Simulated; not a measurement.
A plane-wave DFT run (scalar-relativistic PAW potentials unless the input names others): input and command.

```yaml
crystal:
  lattice:
    - [1.3199567671, -4.3945328002, 0.0]
    - [1.3199567671, 4.3945328002, 0.0]
    - [0.0, 0.0, 6.850440153]
  atoms:
    - { symbol: Al, position: [-0.015648875, 0.0113869485, 0.5023199692] }
    - { symbol: Al, position: [0.2319106027, 0.7638274708, 0.7523199692] }
    - { symbol: Al, position: [0.7367916473, 0.2589464262, 0.2523199692] }
    - { symbol: Al, position: [-0.015648875, 0.0113869485, 0.0023199692] }
    - { symbol: O, position: [0.7769551047, 0.2614022338, 0.9026417081] }
    - { symbol: O, position: [0.880173931, 0.1155641425, 0.7523199692] }
    - { symbol: O, position: [0.3482358952, 0.6475021783, 0.0787985386] }
    - { symbol: O, position: [0.3482358952, 0.6475021783, 0.4258413998] }
    - { symbol: O, position: [0.088528319, 0.9072097545, 0.2523199692] }
    - { symbol: O, position: [0.6204663548, 0.3752717187, 0.5787985386] }
basis:
  ecutwfc: 420
  xc_grid: 4
kpoints:
  mp_grid: { grid: [3, 3, 1] }
hamiltonian:
  xc: lda
scf:
  occupations: { method: gaussian, width: 0.05 }
output:
  forces: true
  eigenvalues: true
  stress: true
```

```bash
dft run input.yaml --threads 2 --pin off --max-ram 5120MiB --backend cpu --events-out ev --progress --plain --runs-dir out
```

Abridged log:
```
Pseudopotentials: kind: paw
Pseudopotential: Al, paw, valence charge 3, recommended cutoff 420 eV (normal)
Pseudopotential: O, paw, valence charge 6, recommended cutoff 420 eV (normal)
Functional definition: SPW92
Crystal: 10 atoms, lattice volume = 79.473 Å³
Basis set: ecut = 420 eV, 1581 PW (Γ), exchange–correlation on 128×128×192 points (64 copies of the dense FFT grid, shifted against one another)
Bands: 34, of which v1, the nominal top of the filled ones, is band 24 counted from 1 (23 counted from 0)
Symmetry: 1 space group operations
Space group: P1 (ITA 1), of the structure as read, at distance tolerance 4.3e-5 Å
k-points: 5 of 9 (time reversal used)
Initial density: superposition of atomic densities (neutral atoms: chi_scale 0, normalization atom), corrected by the library's trained network
Initial wavefunctions: pseudopotential atomic-orbital guess
Functional: x = slater, c = lda
SCF iter   1: F=—  HF=-5385.959562 eV  |F-HF|=—  |Δ(HF+E_count)|=         —  Δρ=2.76e-2  dr2=6.75e-1  ethr=1.77e-3  ⟨swp⟩=7.4  Hψ=913  notcnv=0  defer=13
SCF iter   2: F=—  HF=-5385.832731 eV  |F-HF|=—  |Δ(HF+E_count)|=   1.27e-1  Δρ=9.31e-3  dr2=6.40e-2  ethr=1.41e-3  ⟨swp⟩=2.0  Hψ=244  notcnv=0  defer=16
SCF iter   3: F=—  HF=-5385.817906 eV  |F-HF|=—  |Δ(HF+E_count)|=   1.48e-2  Δρ=3.05e-3  dr2=8.40e-3  ethr=1.33e-4  ⟨swp⟩=3.0  Hψ=282  notcnv=0  defer=16
SCF iter   4: F=—  HF=-5385.815180 eV  |F-HF|=—  |Δ(HF+E_count)|=   2.73e-3  Δρ=6.38e-4  dr2=5.10e-4  ethr=1.75e-5  ⟨swp⟩=3.0  Hψ=253  notcnv=0  defer=6
automatic band count: iteration 4 solves 32 bands in place of 34: the levels show a gap, and the empty bands left out lie too high to hold charge; the band table lists the bands solved (type scf.n_extra_bands for more)
SCF iter   5: F=—  HF=-5385.815021 eV  |F-HF|=—  |Δ(HF+E_count)|=   1.59e-4  Δρ=1.93e-4  dr2=4.11e-5  ethr=1.06e-6  ⟨swp⟩=3.0  Hψ=264  notcnv=0  defer=6
SCF iter   6: F=—  HF=-5385.815008 eV  |F-HF|=—  |Δ(HF+E_count)|=   1.31e-5  Δρ=5.62e-5  dr2=1.75e-6  ethr=8.57e-8  ⟨swp⟩=2.6  Hψ=248  notcnv=0  defer=6
SCF iter   7: F=—  HF=-5385.815007 eV  |F-HF|=—  |Δ(HF+E_count)|=   5.63e-7  Δρ=1.06e-5  dr2=1.04e-7  ethr=3.64e-9  ⟨swp⟩=2.0  Hψ=246  notcnv=0  defer=6
SCF iter   8: F=-5385.815007 eV  HF=-5385.815007 eV  |F-HF|=3.75e-9  |Δ(HF+E_count)|=   2.58e-8  Δρ=2.43e-6  dr2=5.10e-9  ethr=2.08e-10  ⟨swp⟩=9.4  Hψ=714  notcnv=0
SCF 1 converged in 8 iterations: F = -5385.815007 eV  dr2 = 5.10e-9
SCF converged after 8 iterations
Free energy (F): -5385.815007 eV
Harris-Foulkes:  -5385.815007 eV  (|F-HF|=3.75e-9)
Internal energy: -5385.815007 eV  (E = F + TS)
E sigma→0 (E₀):  -5385.815007 eV
Fermi energy:    12.413727 eV
--- Forces (eV/Å), atoms counted from 1 ---
  atom   1  Al     0.01013043    -0.16782814    -0.70955951
  atom   2  Al     1.54910308     1.52483936    -3.84751898
  atom   3  Al    -0.00241917    -0.66035125    -0.43154399
  atom   4  Al    -0.07030728     0.26078729     1.56980965
  atom   5  O     -1.77844178    14.88703115     4.55699594
  atom   6  O     -0.55082535   -11.04395151    -7.75293633
  atom   7  O      0.81123550    -4.43574445     5.04360826
  atom   8  O     -0.00653004    -0.16270860     0.55764642
  atom   9  O      0.05649677    -0.34016427     0.17326068
  atom  10  O     -0.01844287     0.13809091     0.84022400
--- Stress (GPa, compression-positive) ---
       35.373406       0.612262       0.027627
        0.612262      34.941164       6.713725
        0.027627       6.713726      37.691611
  P = ⅓ Tr σ = 36.0021 GPa (360.021 kbar)
```

Apart from outputs and empty bands, the input differs from a reference run on usual settings in kpoints.mp_grid.grid: [8, 8, 4] → [3, 3, 1]; basis.xc_grid: not typed → 4. The reference, at the same geometry (not necessarily relaxed), gave pressure 36.06 GPa, largest force 16.073 eV/Å, gap on the mesh 0.85 eV. This run converged in 8 SCF iterations (reference: 7) with an energy at zero smearing 15.63 meV/atom above the reference's, pressure 36.00 GPa, largest force 15.670 eV/Å, gap on the mesh 1.38 eV. Its k mesh is looser than usual, and the result moved.

It took 1.4 s on 2 threads of Intel(R) Xeon(R) Platinum 8259CL CPU @ 2.50GHz (Skylake/Cascade Lake), on a shared host, peak memory 0.39 GiB.